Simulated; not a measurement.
Input and command of a calculation (plane waves; scalar-relativistic PAW potentials unless the input names others):

```yaml
crystal:
  lattice:
    - [0.062008915, 2.0056959081, 1.59167754]
    - [2.1046885332, 0.1659019693, 1.4877844858]
    - [2.1335951219, 1.9307094425, 0.1369953805]
  atoms:
    - { symbol: Cu, position: [0.0, 0.0, 0.0] }
basis:
  ecutwfc: 420
  ecutrho_ratio: 1
kpoints:
  mp_grid: { grid: [16, 16, 16] }
hamiltonian:
  xc: pbe
scf:
  occupations: { method: gaussian, width: 0.15 }
  max_iter: 50
output:
  forces: true
  eigenvalues: true
  stress: true
```

```bash
dft run input.yaml --threads 1 --pin off --max-ram 2560MiB --backend cpu --events-out ev --progress --plain --runs-dir out
```

Abridged log:
```
Basis set: ecut = 420 eV, 227 PW (Γ), exchange–correlation on 32×32×32 points (8 copies of the dense FFT grid, shifted against one another)
Bands: 14, of which v1, the nominal top of the filled ones, is band 10 counted from 1 (9 counted from 0)
Symmetry: 2 space group operations
k-points: 2052 of 4096
SCF iter   1: F=—  HF=-6627.079160 eV  |F-HF|=—  |Δ(HF+E_count)|=         —  Δρ=2.52e-2  dr2=4.18e-2  ethr=1.77e-3  ⟨swp⟩=5.1  Hψ=142638  notcnv=0
SCF iter   2: F=—  HF=-6627.074398 eV  |F-HF|=—  |Δ(HF+E_count)|=   4.76e-3  Δρ=9.92e-3  dr2=4.24e-3  ethr=2.20e-4  ⟨swp⟩=2.0  Hψ=63610  notcnv=0  defer=807
SCF iter   3: F=—  HF=-6627.070392 eV  |F-HF|=—  |Δ(HF+E_count)|=   4.01e-3  Δρ=2.46e-3  dr2=5.48e-4  ethr=2.23e-5  ⟨swp⟩=2.0  Hψ=47791  notcnv=0  defer=807
SCF iter   4: F=—  HF=-6627.070131 eV  |F-HF|=—  |Δ(HF+E_count)|=   2.61e-4  Δρ=6.81e-4  dr2=2.13e-5  ethr=2.88e-6  ⟨swp⟩=2.3  Hψ=38024  notcnv=0  defer=807
SCF iter   5: F=—  HF=-6627.070171 eV  |F-HF|=—  |Δ(HF+E_count)|=   4.06e-5  Δρ=4.43e-5  dr2=1.46e-7  ethr=1.12e-7  ⟨swp⟩=2.0  Hψ=42132  notcnv=0  defer=807
SCF iter   6: F=-6627.070171 eV  HF=-6627.070171 eV  |F-HF|=6.59e-9  |Δ(HF+E_count)|=   1.57e-7  Δρ=1.07e-5  dr2=9.86e-9  ethr=5.26e-10  ⟨swp⟩=5.9  Hψ=130907  notcnv=0
SCF 1 converged in 6 iterations: F = -6627.070171 eV  dr2 = 9.86e-9
SCF converged after 6 iterations
Free energy (F): -6627.070171 eV
Harris-Foulkes:  -6627.070171 eV  (|F-HF|=6.59e-9)
Internal energy: -6627.066654 eV  (E = F + TS)
E sigma→0 (E₀):  -6627.068412 eV
Entropy (-TS):   -0.003518 eV (-3.518 meV/atom)
Fermi energy:    17.281720 eV
--- Forces (eV/Å), atoms counted from 1 ---
  atom   1  Cu     0.00000000     0.00000000     0.00000000
--- Stress (GPa, compression-positive) ---
      108.488479      -5.277275     -14.499459
       -5.277278     125.423067     -17.592606
      -14.499454     -17.592608     119.211898
  P = ⅓ Tr σ = 117.7078 GPa (1177.078 kbar)
```

Problem. What is wrong with this input?

Solution. The fault is a density cutoff too low for products of the waves, which reach up to 4 times the waves' cutoff (basis.ecutrho_ratio: not typed → 1, the first being the value of the sound run). Setting it back cures it. The log, from which this was withheld above, says: «Warning: basis.ecutrho_ratio = 1 (ecutrho = 420 eV) is below the records' recommended 1680 eV» «settings of this run that can trade accuracy for cost: basis.ecutrho_ratio < 4. Do not mix this run's numbers with those of runs without the same settings; the input reference describes each key» The run converged all the same, with an energy at zero smearing 2.1 eV/atom below the reference's, pressure 117.71 GPa, largest force 0.000 eV/Å, no gap on the mesh, so convergence alone doesn't show that an input is right. A reference run on usual settings, whose relaxation ended at this geometry, converged, and the end of its own relaxation has pressure 12.78 GPa, largest force 0.000 eV/Å, no gap on the mesh (its cell was held, or driven to that pressure on purpose).

It took 10 s on 1 thread of AMD EPYC 9R45 96-Core Processor (Zen 5) (shared host), peak memory 0.76 GiB.